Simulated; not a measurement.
Bulk crystal (Ga₂O₃) after relaxation:

Space group R-3c:H (No. 167). a = 5.058 Å, b = 5.058 Å, c = 13.623 Å, α = 90.00°, β = 90.00°, γ = 120.00°
```csv
atom,site,symmetry,x,y,z
Ga,12c,3.,0.0000,0.0000,0.3558
O,18e,.2,0.0000,0.6969,0.2500
```

Miller indices refer to the conventional cell of R-3c (No. 167), a = 5.058 Å, b = 5.058 Å, c = 13.623 Å, α = 90.00°, β = 90.00°, γ = 120.00°. The bulk's gap is 2.40 eV.

The (101) slab of 30 planes, 12.1 Å thick with 15 Å of vacuum as cut; outer planes O (top) and O (bottom).

Theory: DFT PBE, scalar-relativistic, plane waves, PAW. Settings: cutoff 420 eV, Γ-centred mesh 6×6×1 on the computed 30-atom cell, Gaussian smearing of 0.05 eV; no spin polarisation. A dipole correction removes the field between periodic images along c.

The slab's middle planes relax by over 3 % too, so it holds no bulk-like region.

Results for the relaxed slab:

| Item | Value |
| --- | --- |
| Surface energy (mean of both faces) | 1.20 J/m² |
| Gap of the slab on the mesh | 1.68 eV |

Relaxation lowers the energy by 1.023 J/m² a face; the largest move is 0.518 Å.

```tsv
plane (bottom to top)	atoms	spacing to next, bulk (Å)	relaxed (Å)	change (%)
1	O	0.380	0.787	+107.2
2	Ga	0.441	0.065	-85.2
3	O	0.441	0.344	-22.0
4	Ga	0.380	0.267	-29.7
5	O	0.443	0.902	+103.5
6	O	0.380	0.053	-86.1
7	Ga	0.441	0.587	+33.1
8	O	0.441	0.667	+51.1
9	Ga	0.380	0.132	-65.3
10	O	0.443	0.454	+2.5
11	O	0.380	0.369	-2.9
12	Ga	0.441	0.592	+34.2
13	O	0.441	0.265	-40.0
14	Ga	0.380	0.426	+12.1
15	O	0.443	0.522	+17.8
16	O	0.380	0.426	+12.1
17	Ga	0.441	0.265	-40.0
18	O	0.441	0.592	+34.2
19	Ga	0.380	0.369	-2.9
20	O	0.443	0.454	+2.5
21	O	0.380	0.132	-65.3
22	Ga	0.441	0.667	+51.1
23	O	0.441	0.587	+33.1
24	Ga	0.380	0.053	-86.1
25	O	0.443	0.902	+103.5
26	O	0.380	0.267	-29.7
27	Ga	0.441	0.344	-22.0
28	O	0.441	0.065	-85.2
29	Ga	0.380	0.787	+107.2
30	O
```

Gaps are read on the k points sampled, so a band crossing between them can be missed.

The reference crystal is a form of Ga2O3, which isn't its usual structure.

Cost: 4 runs of about 67 core-minutes in all, on Arm Neoverse V1 (shared hosts).